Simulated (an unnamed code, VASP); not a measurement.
# K2S: VASP beside the unnamed code

The input POSCAR:

```
K2S
1.0
    0.0000000000      3.7069394613      3.7069394613
    3.7069394613      0.0000000000      3.7069394613
    3.7069394613      3.7069394613      0.0000000000
K S
2 1
Direct
    0.2500000000      0.2500000000      0.2500000000
    0.7500000000      0.7500000000      0.7500000000
    0.0000000000      0.0000000000      0.0000000000
```

Contents of INCAR.step1:

```
ALGO = Normal
EDIFF = 1E-5
ENCUT = 520
GGA = PE
ISIF = 2
ISMEAR = -1
LASPH = True
LCHARG = False
LREAL = False
LWAVE = True
NELM = 60
PREC = Accurate
SIGMA = 0.05
```

Contents of INCAR.step2:

```
AEXX = 0.25
ALGO = Normal
EDIFF = 1E-7
ENCUT = 520
GGA = PE
HFSCREEN = 0.15
ISIF = 2
ISMEAR = -1
ISTART = 1
LASPH = True
LCHARG = False
LHFCALC = True
LREAL = False
LWAVE = False
NELM = 60
PREC = Accurate
PRECFOCK = Fast
SIGMA = 0.05
```

The input KPOINTS:

```
k-points
0
Gamma
  3 3 3
```

The input input.yaml:

```yaml
crystal:
  lattice:
    - [0.0, 3.7069394613, 3.7069394613]
    - [3.7069394613, 0.0, 3.7069394613]
    - [3.7069394613, 3.7069394613, 0.0]
  atoms:
    - { symbol: K, position: [0.25, 0.25, 0.25] }
    - { symbol: K, position: [0.75, 0.75, 0.75] }
    - { symbol: S, position: [0.0, 0.0, 0.0] }
hamiltonian:
  xc:
    exchange: pbe
    correlation: pbe
    exx: { coeff: 0.25, omega: 0.15 }
  pseudopotentials: { kind: paw }
kpoints:
  mp_grid: { grid: [3, 3, 3] }
scf:
  occupations: { method: fermi_dirac, width: 0.05 }
output:
  forces: true
  stress: true
  eigenvalues: true
```

The cell is a database's computed one.

Alike in both runs: task single point; functional HSE(alpha, omega); k mesh 3 × 3 × 3; occupations fermi-dirac, width 0.05 eV; no spin polarisation.

|  | VASP | unnamed code |
| --- | --- | --- |
| version | VASP 6.6.1 | unnamed code |
| potentials or method | VASP PAW PBE potentials, release 64 (K_sv, S) | unnamed-code PAW |
| plane-wave cutoff (eV) | 520 | 420 |
| valence electrons in the cell | 24 | 24 |

|  | VASP | unnamed code | unnamed code less VASP |
| --- | --- | --- | --- |
| gap on the k mesh at the Fermi level (eV) | 3.49 | 3.49 | -0.002 |
| least direct gap on the mesh (eV) | 3.65 | 3.65 | +0.001 |
| pressure (GPa) | 0.1 | 0.0 | -0.01 |

With one functional, cell and mesh, what is left measures potentials, basis and numerics.

Caveats: the k mesh is coarse (spacing up to 0.49 Å⁻¹), so the values aren't converged, least of all with exact exchange; the PAW data sets were made with another functional, which shifts forces and pressure a little (VASP); an odd mesh through Γ misses points on the zone boundary, where band edges often lie (VASP); odd divisions of the mesh miss points on the zone boundary, where band edges often lie, so the gap on the mesh can be too wide (unnamed code); the PAW data sets come from PBE, with cores solved anew for the run's functional, which leaves a small shift of forces and pressure (unnamed code); the thresholds are loose for stress (unnamed code).

Time and hardware:

- unnamed code: 7.7 s of wall time on 1 NVIDIA H100 GPU, with 2 threads of an AMD EPYC 7R13 (Zen 3).

Each run was timed once on a shared host, so it is rough. A run may also have computed things that aren't shown. The unnamed code was a development build.
